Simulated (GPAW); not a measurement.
# SrO (Fm-3m) in GPAW: a series of runs, part 2 of 2

GPAW 26.7.0. Earlier steps stand in the parts before.

**3. Electron localisation function, r2SCAN**

run.py reads:

```python
from ase import Atoms
from ase.dft.bandgap import bandgap
from ase.io import write
from ase.units import Bohr, GPa
from gpaw import GPAW, PW
from gpaw.elf import elf_from_dft_calculation

atoms = Atoms(['Sr', 'O'],
              cell=[[0.0, 2.5663, 2.5663],
                    [2.5663, 0.0, 2.5663],
                    [2.5663, 2.5663, 0.0]],
              scaled_positions=[[0.5, 0.5, 0.5],
                                [0.0, 0.0, 0.0]],
              pbc=True)

calc = GPAW(mode=PW(800),
            xc='MGGA_X_R2SCAN+MGGA_C_R2SCAN',
            kpts={'size': (9, 9, 9), 'gamma': True},
            occupations={'name': 'fermi-dirac', 'width': 0.05},
            nbands=16,
            convergence={'density': 1e-05, 'energy': 1e-05},
            maxiter=150,
            txt='gpaw.txt')
atoms.calc = calc
energy = atoms.get_potential_energy()
forces = atoms.get_forces()
stress = atoms.get_stress()
calc.write('gs.gpw')
write('result.traj', atoms)
print(f'Energy: {energy:.6f} eV')
print('Forces (eV/A):')
print(forces.round(4))
print('Stress (GPa):', (stress / GPa).round(3))
print('Fermi level:', round(calc.get_fermi_level(), 4), 'eV')
print(f'Gap: {bandgap(calc)[0]:.4f} eV, direct: {bandgap(calc, direct=True)[0]:.4f} eV')

# fields on the real-space grid
write('density.cube', atoms, data=calc.get_pseudo_density() * Bohr**3)
write('potential.cube', atoms, data=calc.get_electrostatic_potential())
write('elf.cube', atoms, data=elf_from_dft_calculation(calc).data)
```

Potentials or basis: GPAW PAW data sets (gpaw-data 1.2.1), pw.

Run with:

```
> OMP_NUM_THREADS=1 python run.py
```

gpaw.txt:

```text
__  _  _
 | _ |_)|_||  |
 |__||  | ||/\| - 26.7.0

Input parameters:
  mode=PW(ecut=800.0),
  convergence={'density': 1e-05, 'energy': 1e-05},
  kpts=MonkhorstPack(size=(9, 9, 9), gamma=True),
  maxiter=150,
  nbands=16,
  occupations=Occupations(name='fermi-dirac', width=0.05),
  xc=XC(name='MGGA_X_R2SCAN+MGGA_C_R2SCAN')

Diagonalizing LCAO Hamiltonian
Converting LCAO to pw mode

               Sr

       O

Atoms  # Å, Bohr magnetons
|   | symbol |        x |        y |        z |    initial magnetic moments |
|---|--------|----------|----------|----------|-----------------------------|
| 0 |     Sr | 2.566300 | 2.566300 | 2.566300 | ( 0.0000,  0.0000,  0.0000) |
| 1 |      O | 0.000000 | 0.000000 | 0.000000 | ( 0.0000,  0.0000,  0.0000) |

Unit cell  # Å
| periodic |        x |        y |        z |  lengths |    angles |
|----------|----------|----------|----------|----------|-----------|
|      yes | 0.000000 | 2.566300 | 2.566300 | 3.629296 | 60.000000 |
|      yes | 2.566300 | 0.000000 | 2.566300 | 3.629296 | 60.000000 |
|      yes | 2.566300 | 2.566300 | 0.000000 | 3.629296 | 60.000000 |

Number of symmetries: 48
Symmetry operations  # r_c * U_cc + t_c -> r_c
|    | kind |            matrix            |
|----|------|------------------------------|
|  0 |  σ   |  1, 0, 0,  1, 0,-1,  1,-1, 0 |
|  1 |  C2  |  1, 0, 0,  1,-1, 0,  1, 0,-1 |
|  2 |  E   |  1, 0, 0,  0, 1, 0,  0, 0, 1 |
|  3 |  σ   |  1, 0, 0,  0, 0, 1,  0, 1, 0 |
|  4 |  C4  |  1, 0,-1,  1, 0, 0,  1,-1, 0 |
|  5 |  S6  |  1, 0,-1,  1,-1, 0,  1, 0, 0 |
|  6 |  σ   |  1, 0,-1,  0, 1,-1,  0, 0,-1 |
|  7 |  C3  |  1, 0,-1,  0, 0,-1,  0, 1,-1 |
|  8 |  S6  |  1,-1, 0,  1, 0, 0,  1, 0,-1 |
|  9 |  C4  |  1,-1, 0,  1, 0,-1,  1, 0, 0 |
| 10 |  C3  |  1,-1, 0,  0,-1, 1,  0,-1, 0 |
| 11 |  σ   |  1,-1, 0,  0,-1, 0,  0,-1, 1 |
| 12 |  σ   |  0, 1, 0,  1, 0, 0,  0, 0, 1 |
| 13 |  C4  |  0, 1, 0,  0, 1,-1, -1, 1, 0 |
| 14 |  C3  |  0, 1, 0,  0, 0, 1,  1, 0, 0 |
| 15 |  S6  |  0, 1, 0, -1, 1, 0,  0, 1,-1 |
| 16 |  C2  |  0, 1,-1,  1, 0,-1,  0, 0,-1 |
| 17 |  σ   |  0, 1,-1,  0, 1, 0, -1, 1, 0 |
| 18 |  S4  |  0, 1,-1,  0, 0,-1,  1, 0,-1 |
| 19 |  C4  |  0, 1,-1, -1, 1, 0,  0, 1, 0 |
| 20 |  C3  |  0, 0, 1,  1, 0, 0,  0, 1, 0 |
| 21 |  σ   |  0, 0, 1,  0, 1, 0,  1, 0, 0 |
| 22 |  S6  |  0, 0, 1,  0,-1, 1, -1, 0, 1 |
| 23 |  C4  |  0, 0, 1, -1, 0, 1,  0,-1, 1 |
| 24 |  S4  |  0, 0,-1,  1, 0,-1,  0, 1,-1 |
| 25 |  C3  |  0, 0,-1,  0, 1,-1,  1, 0,-1 |
| 26 |  C2  |  0, 0,-1,  0,-1, 0, -1, 0, 0 |
| 27 |  S6  |  0, 0,-1, -1, 0, 0,  0,-1, 0 |
| 28 |  S4  |  0,-1, 1,  1,-1, 0,  0,-1, 0 |
| 29 |  C4  |  0,-1, 1,  0, 0, 1, -1, 0, 1 |
| 30 |  C2  |  0,-1, 1,  0,-1, 0,  1,-1, 0 |
| 31 |  σ   |  0,-1, 1, -1, 0, 1,  0, 0, 1 |
| 32 |  C3  |  0,-1, 0,  1,-1, 0,  0,-1, 1 |
| 33 |  S6  |  0,-1, 0,  0, 0,-1, -1, 0, 0 |
[... 109 lines left out ...]

Reference energy: -88537.622309  # eV

eigensolver:
  PPCG
  Converge bands: occupied
  niter=2

density mixing:
  MSR1-Mixer
  Pratt-step length: 0.05
  Maximum mixing coefficient: 0.75
  Old densities: 10
  SVD Regularization: 0.005
  Good broyden scale: 1.0
  Trust region scale: 1.0
  Backstep threshold: 4.0
  History deletion threshold: 6.0
  Fourier metric: weight=20.0, sigma=0.015

occupation numbers:
  Fermi-Dirac:
    width: 0.0500  # eV

poisson solver:
  ecut: 6400.0  # eV

xc functional:
  name: MGGA_X_R2SCAN+MGGA_C_R2SCAN with 2 nearest neighbor stencil

convergence criteria:
- Maximum integral of absolute [dens]ity change: 1e-05 electrons / valence electron
- Maximum [total energy] change in last 3 cyles: 1e-05 eV / valence electron
- Maximum integral of absolute [eigenst]ate change: 4e-08 eV^2 / valence electron
maximum number of iterations: 150

SCF iterations
|iter     | |      energy | eigst |  dens |
|---------|-|-------------|-------|-------|
|iter:   1| |  -32.334247 | +0.40 |       |
|iter:   2| |  -25.867616 | -1.53 | -0.92 |
|iter:   3| |  -26.443586 | -0.54 | -0.95 |
|iter:   4| |  -24.883415 | -0.92 | -0.94 |
|iter:   5| |  -24.803520 | -2.44 | -1.54 |
|iter:   6| |  -24.794550 | -3.11 | -2.06 |
|iter:   7| |  -24.794286 | -4.33 | -2.62 |
|iter:   8| |  -24.794290 | -6.00 | -3.53 |
|iter:   9| |  -24.794289c| -7.03 | -3.90 |
|iter:  10| |  -24.794289c| -7.48c| -4.64 |
|iter:  11| |  -24.794289c| -8.37c| -5.56c|

Converged in 11 steps
Energy contributions relative to reference atoms: (reference = -88537.622309)

Energy contributions:
  Kinetic:          13.350457
  Coulomb:         -10.121991
  Zero:             -0.246856
  External:          0.000000
  Xc:              -27.775899
  Entropy:          -0.000000
  Spinorbit:         0.000000
  ----------------------------
  Free energy:     -24.794289
  Extrapolated:    -24.794289

dipole moment: (-14.422668, -14.422668, -14.422668)  # |e|*Ang

Fermi level: 7.725
Eigenvalues  # (at kpt = [0.000, 0.000, 0.000])
| band index |      eig [eV] | occ [0-2] |
|------------|---------------|-----------|
|          0 |       -28.479 |     2.000 |
|          1 |       -11.149 |     2.000 |
|          2 |        -9.514 |     2.000 |
|          3 |        -9.514 |     2.000 |
|          4 |        -9.514 |     2.000 |
|          5 |         4.822 |     2.000 |
[... 8 lines left out ...]
|         14 |        17.920 |     0.000 |
|         15 |        29.443 |     0.000 |

Gap: 3.892 eV
Transition (v -> c):
  (s=0, k=0, n=7, [0.00, 0.00, 0.00]) -> (s=0, k=30, n=8, [0.44, 0.44, 0.00])
Direct/indirect transitions are different
Direct gap: 3.970 eV
Transition at: (s=0, k=30, n=7, [0.44, 0.44, 0.00])

Forces  # eV/Ang
|        x |       y |        z |
|----------|---------|----------|
|  0.00000 | 0.00000 |  0.00000 |  # Sr   0
| -0.00000 | 0.00000 | -0.00000 |  # O    1

Stress tensor  # eV/Ang^3
|         x |         y |         z |
|-----------|-----------|-----------|
| -0.013213 |  0.000000 | -0.000000 |
|  0.000000 | -0.013213 |  0.000000 |
| -0.000000 |  0.000000 | -0.013213 |

# Writing to gs.gpw (mode='')
```

What came out:

- Free energy: -24.7943 eV
- Pressure: 2.1 GPa
- Band gap on the k mesh: 3.89 eV, indirect (least direct gap 3.97 eV)

Caveat: the PAW data sets were made with another functional, which shifts forces and pressure a little; an odd mesh through Γ misses points on the zone boundary, where band edges often lie.

**4. Single point, PBE0**

run.py reads:

```python
from ase import Atoms
from ase.dft.bandgap import bandgap
from ase.io import write
from ase.parallel import parprint
from gpaw import GPAW, PW

atoms = Atoms(['Sr', 'O'],
              cell=[[0.0, 2.5663, 2.5663],
                    [2.5663, 0.0, 2.5663],
                    [2.5663, 2.5663, 0.0]],
              scaled_positions=[[0.5, 0.5, 0.5],
                                [0.0, 0.0, 0.0]],
              pbc=True)

calc = GPAW(mode=PW(600),
            xc='PBE0',
            kpts={'size': (6, 6, 6), 'gamma': True},
            occupations={'name': 'fermi-dirac', 'width': 0.05},
            nbands=13,
            convergence={'density': 1e-05, 'energy': 1e-05},
            maxiter=60,
            txt='gpaw.txt')
atoms.calc = calc
energy = atoms.get_potential_energy()
forces = atoms.get_forces()
calc.write('gs.gpw')
write('result.traj', atoms)
parprint(f'Energy: {energy:.6f} eV')
parprint('Forces (eV/A):')
parprint(forces.round(4))
parprint('Fermi level:', round(calc.get_fermi_level(), 4), 'eV')
parprint(f'Gap: {bandgap(calc)[0]:.4f} eV, direct: {bandgap(calc, direct=True)[0]:.4f} eV')
```

Potentials or basis: GPAW PAW data sets (gpaw-data 1.2.1), pw.

Run with:

```
> OMP_NUM_THREADS=1 mpirun -n 8 gpaw python run.py
```

gpaw.txt:

```text
__  _  _
 | _ |_)|_||  |
 |__||  | ||/\| - 26.7.0

Input parameters:
  mode=PW(ecut=600.0),
  convergence={'density': 1e-05, 'energy': 1e-05},
  kpts=MonkhorstPack(size=(6, 6, 6), gamma=True),
  maxiter=60,
  nbands=13,
  occupations=Occupations(name='fermi-dirac', width=0.05),
  xc=XC(name='PBE0')

Diagonalizing LCAO Hamiltonian
Converting LCAO to pw mode

               Sr

       O

Atoms  # Å, Bohr magnetons
|   | symbol |        x |        y |        z |    initial magnetic moments |
|---|--------|----------|----------|----------|-----------------------------|
| 0 |     Sr | 2.566300 | 2.566300 | 2.566300 | ( 0.0000,  0.0000,  0.0000) |
| 1 |      O | 0.000000 | 0.000000 | 0.000000 | ( 0.0000,  0.0000,  0.0000) |

Unit cell  # Å
| periodic |        x |        y |        z |  lengths |    angles |
|----------|----------|----------|----------|----------|-----------|
|      yes | 0.000000 | 2.566300 | 2.566300 | 3.629296 | 60.000000 |
|      yes | 2.566300 | 0.000000 | 2.566300 | 3.629296 | 60.000000 |
|      yes | 2.566300 | 2.566300 | 0.000000 | 3.629296 | 60.000000 |

Number of symmetries: 48
[... 218 lines left out ...]
  Zero:             -0.233482
  External:          0.000000
  Xc:              743.840733
  Entropy:          -0.000000
  Spinorbit:         0.000000
  Hybrid_Xc_Cc:      -699.083467
  Hybrid_Xc_Vc:       -12.564952
  Hybrid_Xc_Vv:       -49.618205
  ----------------------------
  Free energy:     -14.449896
  Extrapolated:    -14.449896

dipole moment: (-14.432925, -14.432925, -14.432925)  # |e|*Ang

Fermi level: 5.829
Eigenvalues  # (at kpt = [0.000, 0.000, 0.000])
| band index |      eig [eV] | occ [0-2] |
|------------|---------------|-----------|
|          0 |       -30.512 |     2.000 |
|          1 |       -12.850 |     2.000 |
|          2 |       -10.867 |     2.000 |
|          3 |       -10.867 |     2.000 |
|          4 |       -10.867 |     2.000 |
|          5 |         3.693 |     2.000 |
|          6 |         3.694 |     2.000 |
|          7 |         3.694 |     2.000 |
|          8 |         9.938 |     0.000 |
|          9 |        12.434 |     0.000 |
|         10 |        12.434 |     0.000 |
|         11 |        12.434 |     0.000 |
|         12 |        14.686 |     0.000 |

Gap: 5.589 eV
Transition (v -> c):
  (s=0, k=0, n=7, [0.00, 0.00, 0.00]) -> (s=0, k=12, n=8, [0.50, 0.50, 0.00])
Direct/indirect transitions are different
Direct gap: 5.681 eV
Transition at: (s=0, k=12, n=7, [0.50, 0.50, 0.00])

Forces  # eV/Ang
|       x |       y |       z |
|---------|---------|---------|
| 0.00000 | 0.00000 | 0.00000 |  # Sr   0
| 0.00000 | 0.00000 | 0.00000 |  # O    1

# Writing to gs.gpw (mode='')
```

stdout:

```text
Energy: -14.449896 eV
Forces (eV/A):
[[0. 0. 0.]
 [0. 0. 0.]]
Fermi level: 5.8295 eV
Gap: 5.5892 eV, direct: 5.6812 eV
```

Hardware: 8 MPI ranks of Intel Xeon Platinum 8488C (Sapphire Rapids), shared host.

Results:

```yaml
Free_energy: -14.4499 eV
Band_gap_on_the_k_mesh: 5.59 eV, indirect (least direct gap 5.68 eV)
```

Levels at points of the mesh, in eV from the valence-band top:
```csv
k point,band 5,band 6,band 7,band 8,band 9
"(0.00, 0.00, 0.00)",-14.56,0.00,0.00,0.00,6.24
"(0.50, 0.50, 0.00)",-14.96,-0.46,-0.09,-0.09,5.59
"(0.50, 0.50, 0.50)",-13.58,-2.27,-1.17,-1.17,9.11
```

Caveat: the PAW data sets were made with another functional, which shifts forces and pressure a little.

**5. Summary**

| task | level | k mesh | cutoff (eV) | maxiter | convergence | ranks | gap on the mesh (eV) | pressure (GPa) |
| --- | --- | --- | --- | --- | --- | --- | --- | --- |
| single point | PBE | 7 × 7 × 7 | 600 | 120 | default | - | 3.45 | 1.2 |
| electron localisation function | r2SCAN | 9 × 9 × 9 | 800 | 150 | - | - | 3.89 | 2.1 |
| single point | PBE0 | 6 × 6 × 6 | 600 | 60 | - | 8 | 5.59 | - |

Alike in all rows: potentials or basis GPAW PAW data sets (gpaw-data 1.2.1), pw; no spin polarisation; cell as given; smearing fermi-dirac 0.05 eV.

On the cell as given the gap runs from 3.45 eV (PBE) to 5.59 eV (PBE0); the meshes differ, which moves gaps too.

Caveats: an odd mesh through Γ misses points on the zone boundary, where band edges often lie (some runs); the PAW data sets were made with another functional, which shifts forces and pressure a little (some runs); the cutoff is short for stress and forces, so pressures can be off by a GPa or more (some runs).

Total energies depend on the potentials used, so only differences within one code and one set of settings carry meaning.
